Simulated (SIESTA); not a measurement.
CuO (Tenorite) under changes of volume

One of the cells (10.135 Å³/atom); the others are scaled copies at fixed shape and fractional positions:

```xyz
4
Lattice="2.3418 -1.7113 0.0000 2.3418 1.7113 0.0000 -0.8500 0.0000 5.0579" Properties=species:S:1:pos:R:3 pbc="T T T"
Cu    0.7459   -0.8557    2.5289
Cu    1.1709    0.8557    0.0000
O     1.7043    0.2793    3.7934
O     2.1293   -0.2793    1.2645
```

| Property | Result |
| --- | --- |
| Program | SIESTA 5.4.2 |
| Functional | PBE |
| Potentials or basis | PseudoDojo 0.4 standard (PBE files) |
| Basis | TZDP (energy shift 0.01 Ry) |
| Grid cutoff | 800 Ry |
| Energy shift | 0.01 Ry |
| k mesh | 10 × 10 × 5 |
| Occupations | fermi-dirac, width 0.05 eV |
| Spin | no spin polarisation |

| volume (Å³/atom) | energy over the lowest point (meV/atom) | pressure (GPa) | largest force (eV/Å) |
| --- | --- | --- | --- |
| 9.527 | 46.85 | 18.8 | 0.111 |
| 9.730 | 26.40 | 13.7 | 0.026 |
| 9.932 | 12.14 | 9.0 | 0.055 |
| 10.135 | ? | ? | ? |
| 10.338 | 0.00 | 1.0 | 0.195 |
| 10.540 | 0.89 | -2.3 | 0.260 |
| 10.743 | 5.84 | -5.4 | 0.319 |

Problem. What does the run at 10.135 Å³/atom give?

Solution. Energy over the lowest point 3.57 meV/atom; pressure 4.7 GPa; largest force 0.129 eV/Å.

Worked out: A Birch-Murnaghan fit of order 3 (a polynomial in V^(-2/3)) to the other rows has its minimum at 10.39 Å³/atom with B0 = V·E''(V) = 177 GPa and B' = 4.6 at fixed shape and positions, which overstates the stiffness. It gives 3.56 meV/atom at 10.135 Å³/atom, against the run's 3.57, and -dE/dV = 4.7 GPa, against 4.7.

Energies are extrapolated to zero smearing.

Caveats: semicore shells carry a single zeta, which can move pressures by several GPa and volumes by a few percent; the basis of atomic orbitals isn't converged, which shifts pressures, moduli and gaps; the run has no spin polarisation.

Cost: 7 timed runs behind this (PBE single point; inputs of 4 atoms) needed 43 to 54 s of wall time each (median 47 s), on one thread of AMD EPYC 9R45 (Zen 5). Launch command of the longest: `siesta CuO.fdf > CuO.out 2>&1`. The hosts were shared, so the times are rough.
